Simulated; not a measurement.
TiAu, DFT, PBE, all-electron PAW with datasets made for the crystal, scalar-relativistic, run on 1 thread of AMD EPYC 7R13 Processor (Zen 3) on a shared host.

The cell is COD entry 1510312, as deposited and not checked against the literature; nothing was relaxed.

Command: `dft run input.yaml --threads 1 --pin off --max-ram 2048MiB --backend cpu --events-out ev --progress --plain --runs-dir out`

```yaml
crystal:
  lattice:
    - [3.254, 0.0, 0.0]
    - [0.0, 3.254, 0.0]
    - [0.0, 0.0, 3.254]
  atoms:
    - { symbol: Ti, position: [0.5, 0.5, 0.5] }
    - { symbol: Au, position: [0.0, 0.0, 0.0] }
kpoints:
  mp_grid: { grid: [10, 10, 10] }
  band_path:
    path:
      - [0.0, 0.0, 0.0]
      - [0.0, 0.5, 0.0]
      - [0.5, 0.5, 0.0]
      - [0.0, 0.0, 0.0]
      - [0.5, 0.5, 0.5]
      - [0.0, 0.5, 0.0]
      - [0.5, 0.5, 0.5]
      - [0.5, 0.5, 0.0]
    npoints: 8
scf:
  occupations: { method: fermi_dirac, width: 0.08 }
hamiltonian:
  xc: pbe
  pseudopotentials: { kind: all_electron, datasets: crystal }
output:
  forces: true
  stress: true
  eigenvalues: true
  efg: { contact_densities: true }
```

(1) How large is the problem that the program sets up?

(2) Estimate the wall time and the peak memory.

(3) And the same cell and mesh by all-electron LAPW, asked for forces, stress, eigenvalues, populations, dos and the same band path, on the same hardware?

(4) And the same cell and mesh by PAW with the default files, asked for forces, stress, eigenvalues, efg, populations, bader, dos, write_density, write_potential, elf and the same band path, on the same hardware?

Results:

(1) 56 irreducible k-points, 341 plane waves at Γ, 21 bands.

(2) 15 s of wall time for 10 SCF iterations, with a peak of 0.53 GiB. Times on shared machines scatter by tens of per cent.

(3) 30 s, peak memory 0.44 GiB.

(4) 14 s, peak memory 0.46 GiB.
